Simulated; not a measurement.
Crystal: ZrO2.

```
CELL_PARAMETERS angstrom
5.42060 0.00000 0.00000
-1.93807 5.06841 0.00000
-1.70992 -2.48582 4.88659
ATOMIC_POSITIONS crystal
Zr 0.50000 0.00000 0.00000
Zr 0.68254 0.81711 0.49966
Zr 0.31746 0.18289 0.50034
O 0.32644 0.82661 0.23045
O 0.87397 0.03165 0.28554
O 0.46460 0.62533 0.71211
O 0.12603 0.96835 0.71446
O 0.53540 0.37467 0.28789
O 0.67356 0.17339 0.76955
```

The cell comes from a database or a generator and needn't be the stable form of this composition.

A run of the program on this cell left the log below. Logs are shortened: lines on timing, memory, paths and dates and some standing lists are left out, and cuts for length are marked.

```text
Warning: RAYON_NUM_THREADS=4 ignored (pool sized by the plan → 4); use --threads N
Engine: dft, aarch64-unknown-linux-gnu
Pseudopotentials: kind: paw
Pseudopotential: Zr, paw, valence charge 12, recommended cutoff 420 eV (normal), Zr.paw
Pseudopotential: O, paw, valence charge 6, recommended cutoff 420 eV (normal), O.paw
Functional definition: PBE
  parameter kappa = 0.804
  parameter beta = 0.06672455060314922
  exchange = pbe_x(kappa = kappa, mu = beta*pi^2/3)
  correlation = pbe_c(beta = beta)
Crystal: 9 atoms, lattice volume = 134.253 Å³
Basis set: ecut = 600 eV, 4491 PW (Γ), exchange–correlation on 90×90×96 points (8 copies of the dense FFT grid, shifted against one another)
Bands: 45, of which v1, the nominal top of the filled ones, is band 36 counted from 1 (35 counted from 0)
Symmetry: 2 space group operations
Space group: P-1 (ITA 2), of the structure as read, at distance tolerance 5.1e-5 Å
k-points: 112 of 216
Non-local potential: Zr, projectors of the file, l = 0: 3, l = 1: 2, l = 2: 2, l = 3: 2
Non-local potential: O, projectors of the file, l = 0: 2, l = 1: 2, l = 2: 1
PAW form: soft (Blöchl's): semilocal exchange-correlation on the pseudo side does not see the compensation charge
PAW one-centre angular grid: Zr, 590 points (default); XC on 64 Gauss nodes
PAW one-centre angular grid: O, 110 points (default); XC on 64 Gauss nodes
Initial density: superposition of atomic densities (neutral atoms: chi_scale 0, normalization atom), corrected by the library's trained network
[... 17 lines left out ...]
E sigma→0 (E₀):  -15971.429684 eV
Fermi energy:    8.537428 eV
--- Per-component energies (eV) ---
  E_band       = -534.229578
  E_kinetic    = 2058.322282
  E_local      = -5406.303019  (includes V_loc(G=0)·N_el)
  E_nonlocal   = 514.696115
  E_hartree    = 1946.795667
  E_xc         = -933.274258
  E_vxc        = -1144.573075  (∫ρ·V_xc dr)
  E_paw        = -9806.661548  (= ΣΔE_a)
  E_vpaw       = -449.965131  (= ΣTr[D̂ρ^β])
  E_aug_tail   = 0.003701  (compensation charges beyond the density's cutoff)
  E_ewald      = -4345.008624
  E_smearing   = -0.000000  (= −TS)
  E_closure    = 0.000000  (closes the sum)
  Σ components = -15971.429684   (vs F -15971.429684, Δ=0.00e0)
--- Forces (eV/Å), atoms counted from 1 ---
  atom   1  Zr     0.00000000     0.00000000     0.00000000
  atom   2  Zr    -0.03471367     0.01370180     0.00061900
  atom   3  Zr     0.03471367    -0.01370180    -0.00061900
  atom   4  O     -0.07320855    -0.10438464    -0.09780241
  atom   5  O      0.03713345     0.03793800    -0.02804735
  atom   6  O     -0.01025370    -0.04796355     0.03392324
  atom   7  O     -0.03713345    -0.03793800     0.02804735
  atom   8  O      0.01025370     0.04796355    -0.03392324
  atom   9  O      0.07320855     0.10438464     0.09780241
  max |Σ_I F_I| component: 1.39e-17 eV/Å
--- Stress (GPa, compression-positive) ---
        2.329875       0.052732       0.063347
        0.052732       2.320996       0.057371
        0.063347       0.057371       2.330249
  P = ⅓ Tr σ = 2.3270 GPa (23.270 kbar)
--- Band table (eV; the first three rows and the last of 112) ---
  k-point 0: bands = ["-40.7635", "-40.6581", "-40.6010", "-19.4167", "-19.2079", "-19.1369", "-19.0416", "-18.9285", "-18.7267", "-18.6957", "-18.6277", "-18.4946", "-10.2618", "-9.2430", "-9.1784", "-9.1621", "-9.1324", "-8.5444", "2.4872", "2.7830", "2.8128", "3.0705", "3.6238", "3.8881", "3.9457", "4.4108", "4.4214", "4.4687", "4.6259", "5.0598", "5.0716", "5.5296", "5.9701", "6.0654", "6.4001", "6.4680", "10.9803", "11.4119", "11.6431", "11.8009", "11.9870", "12.0011", "12.2273", "12.2414"]
  k-point 1: bands = ["-40.7608", "-40.6609", "-40.6010", "-19.3956", "-19.2602", "-19.1424", "-18.9839", "-18.9056", "-18.7234", "-18.7178", "-18.6324", "-18.5184", "-10.1557", "-9.4535", "-9.3546", "-8.9718", "-8.9412", "-8.6523", "2.6552", "2.8233", "2.8452", "3.0699", "3.3484", "3.8473", "4.0831", "4.1647", "4.4473", "4.5692", "4.8426", "5.0694", "5.1745", "5.6409", "5.8157", "5.8528", "6.2914", "6.4290", "11.1244", "11.4475", "11.6369", "11.8019", "11.8318", "12.0290", "12.2831", "12.3258"]
  k-point 2: bands = ["-40.7546", "-40.6672", "-40.6010", "-19.3625", "-19.3257", "-19.1074", "-18.9068", "-18.8919", "-18.7785", "-18.7149", "-18.6448", "-18.5542", "-9.8749", "-9.6292", "-9.5066", "-8.9758", "-8.7919", "-8.7647", "2.7276", "2.8658", "3.0805", "3.1526", "3.4189", "3.6059", "4.0208", "4.0890", "4.3475", "4.6942", "4.9242", "5.1171", "5.1880", "5.5270", "5.7067", "5.9377", "5.9997", "6.3565", "11.2358", "11.4909", "11.5056", "11.7888", "12.0054", "12.1047", "12.3629", "12.3811"]
  k-point 111: bands = ["-40.7512", "-40.6456", "-40.6262", "-19.4321", "-19.2383", "-19.1969", "-18.9261", "-18.8497", "-18.7366", "-18.7221", "-18.6772", "-18.5070", "-9.8011", "-9.7106", "-9.4043", "-9.0197", "-8.8860", "-8.6856", "2.4507", "2.5695", "3.3658", "3.3782", "3.6436", "3.7032", "3.9956", "4.1566", "4.4075", "4.5102", "4.6808", "4.7801", "5.4114", "5.7278", "5.7719", "5.8821", "6.0242", "6.0550", "10.9644", "11.1662", "11.7481", "12.0132", "12.1462", "12.1925", "12.2598", "12.5845"]
```

Question: What input gives this log?

Answer: Single point with PBE, no spin polarisation. The files as run (others can give the same):

input.yaml
```yaml
crystal:
  lattice:
    - [5.4206002078, 0.0, 0.0]
    - [-1.9380668938, 5.0684057274, 0.0]
    - [-1.7099167322, -2.4858155556, 4.8865885436]
  atoms:
    - { symbol: Zr, position: [0.5, 0.0, 0.0] }
    - { symbol: Zr, position: [0.68253909, 0.81711481, 0.49966408] }
    - { symbol: Zr, position: [0.31746091, 0.18288519, 0.50033592] }
    - { symbol: O, position: [0.32644166, 0.82661231, 0.23044715] }
    - { symbol: O, position: [0.87397444, 0.03165411, 0.2855448] }
    - { symbol: O, position: [0.46459987, 0.62532707, 0.71210682] }
    - { symbol: O, position: [0.12602556, 0.96834589, 0.7144552] }
    - { symbol: O, position: [0.53540013, 0.37467293, 0.28789318] }
    - { symbol: O, position: [0.67355834, 0.17338769, 0.76955285] }
hamiltonian:
  xc: pbe
  pseudopotentials: { kind: paw }
kpoints:
  mp_grid: { grid: [6, 6, 6] }
scf:
  occupations: { method: fermi_dirac, width: 0.05 }
basis:
  ecutwfc: "600 eV"
output:
  forces: true
  stress: true
  eigenvalues: true
```

Potentials or basis: built-in PAW.
The run is started by
```console
$ dft run input.yaml --threads 4 --pin off --max-ram 11264MiB --backend cpu --events-out ev --progress --plain --runs-dir out
```

Time and hardware: the PBE single point behind this (9 atoms in its input) took 15 s on 4 threads of Arm Neoverse V1, with a peak memory of 1.1 GiB. The host was shared, so the time is rough. The program was a development build.
